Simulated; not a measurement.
**Clamped-ion strain scan in TlF**

Theory: DFT LDA, scalar-relativistic, plane waves, PAW. Settings: plane waves to 420 eV, k-mesh 8×8×8 (Γ-centred), Gaussian smearing 0.05 eV. Spin–orbit coupling is left out, which matters for the heavy elements here. No spin polarisation. Energies are free energies at this smearing, counted from the undisturbed cell; pressure is positive in compression.

Zero of the scan (as given, not relaxed at this level; it stands at -1.9 GPa, and it needn't be the usual structure):

```yaml
crystal:
  lattice:
    - [0.00000, 2.74750, 3.04000]
    - [2.59000, 0.00000, 3.04000]
    - [2.59000, 2.74750, 0.00000]
  atoms:
    - { symbol: Tl, position: [0.00000, 0.00000, 0.00000] }
    - { symbol: F, position: [0.50000, 0.50000, 0.50000] }
```

The cell is strained by ε times the Voigt pattern (1, 1, 0, 0, 0, 0) (xx, yy, zz, yz, xz, xy; engineering shear) with fractional coordinates fixed.

| ε | ΔE (meV/atom) | stress summed along the pattern (GPa, tension positive) | pressure (GPa) | gap on the mesh (eV) |
| --- | --- | --- | --- | --- |
| -0.0400 | ? | ? | 2.9 | 1.41 |
| -0.0300 | 10.7 | -7.58 | 1.4 | 1.51 |
| -0.0200 | ? | -4.10 | ? | 1.61 |
| -0.0100 | -0.3 | -1.09 | -0.9 | 1.70 |
| 0.0000 | 0.0 | 1.52 | -1.9 | 1.79 |
| 0.0100 | 3.7 | 3.77 | -2.8 | 1.87 |
| 0.0200 | 10.1 | 5.69 | -3.5 | 1.95 |
| 0.0300 | 19.2 | 7.32 | -4.1 | 2.02 |
| 0.0350 | 24.5 | 8.04 | -4.4 | 2.05 |
| 0.0400 | ? | 8.70 | -4.6 | ? |

Question: Give the withheld values.

Answer: ΔE (meV/atom) at ε = -0.0400: 23.1; stress summed along the pattern (GPa, tension positive) at ε = -0.0400: -11.59; ΔE (meV/atom) at ε = -0.0200: 3.1; pressure (GPa) at ε = -0.0200: 0.2; ΔE (meV/atom) at ε = 0.0400: 30.4; gap on the mesh (eV) at ε = 0.0400: 2.09.

Cost: 10 runs of about 0.56 core-minutes in all, on Arm Neoverse V1 (shared hosts).